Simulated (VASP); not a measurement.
HgS:

```
CELL_PARAMETERS angstrom
0.00000 2.92585 2.92585
2.92585 0.00000 2.92585
2.92585 2.92585 0.00000
ATOMIC_POSITIONS crystal
Hg 0.00000 0.00000 0.00000
S 0.75000 0.75000 0.75000
```

Measurements of this composition are mostly on another form, of space group No. 152.

* Program: VASP 6.6.1
* Task: relaxation of cell and atoms
* Functional: PBE
* Potentials or basis: VASP PAW PBE potentials, release 64 (Hg_sv_GW, S_GW)
* Cutoff: 630 eV
* k mesh: 8 × 8 × 8
* Occupations: fermi-dirac, width 0.05 eV
* Spin: no spin polarisation

At the start: pressure 4.3 GPa; volume 25.05 Å³/atom.

Task: Where does the relaxation end?

Result: Over 3 steps the energy falls by 23.3 meV/atom and the volume is 26.91 Å³/atom (+7.4 %); space group F-43m (No. 216, to 0.05 Å).

The path:
| step | energy change (eV) | largest force (eV/Å) | pressure (GPa) | volume (Å³) |
| --- | --- | --- | --- | --- |
| 1 | 0.0000 | 0.0000 | 4.27 | 50.09 |
| 2 | -0.0421 | 0.0000 | -1.13 | 55.09 |
| 3 | -0.0466 | 0.0000 | 0.01 | 53.81 |

Final structure:
```cif
data_structure
_symmetry_space_group_name_H-M 'P 1'
_symmetry_Int_Tables_number 1
_cell_length_a 4.2377
_cell_length_b 4.2377
_cell_length_c 4.2377
_cell_angle_alpha 60.000
_cell_angle_beta 60.000
_cell_angle_gamma 60.000
_cell_volume 53.81
loop_
_atom_site_label
_atom_site_type_symbol
_atom_site_fract_x
_atom_site_fract_y
_atom_site_fract_z
_atom_site_occupancy
Hg1 Hg 0.00000 0.00000 0.00000 1
S1 S 0.75000 0.75000 0.75000 1
```

Cost: the PBE cell relaxation behind this (2 atoms in its input) needed 3.2 min of wall time on one MPI rank of AMD EPYC 7R43 (Zen 3). Launch command: `mpirun -np 1 vasp_std > vasp.out`. The host was shared with other jobs, which can slow a run.
